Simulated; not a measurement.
The system is SiO2.

```
CELL_PARAMETERS angstrom
4.23317 0.00000 0.00000
0.00000 4.23317 0.00000
0.00000 0.00000 2.69349
ATOMIC_POSITIONS crystal
Si 0.00000 0.00000 0.00000
Si 0.50000 0.50000 0.50000
O 0.80684 0.19316 0.50000
O 0.30684 0.30684 0.00000
O 0.19316 0.80684 0.50000
O 0.69316 0.69316 0.00000
```

The cell comes from a database or a generator and needn't be the stable form of this composition.

Base run:

- Program: an electronic-structure code
- Functional: LDA
- Potentials or basis: all-electron LAPW, scalar-relativistic
- Cutoff: 413 eV
- Density cutoff: 1651 eV
- Basis error allowed: 0.002 eV/atom
- k mesh: 6 × 6 × 10
- Occupations: fermi-dirac, width 0.05 eV
- Spin: no spin polarisation

Its results: band gap on the k mesh 5.02 eV, direct; pressure -13.9 GPa; largest force 0.137 eV/Å.

Q: The run is repeated on the same cell with these changes: functional from LDA to PBE. What comes out?

A: Band gap on the k mesh 5.04 eV, direct; pressure -0.1 GPa; largest force 0.013 eV/Å.

PBE binds less tightly than LDA, so the same cell stands under more pressure.

Not every run made on this cell is shown here.

Wall times with 6 atoms in the input: LDA band structure, 14 s; PBE band structure, 14 s. They ran on 4 threads of AMD EPYC 7R43 (Zen 3). The times give a sense of scale, and aren't a controlled comparison. The hosts were shared with other jobs. The program was a development build.
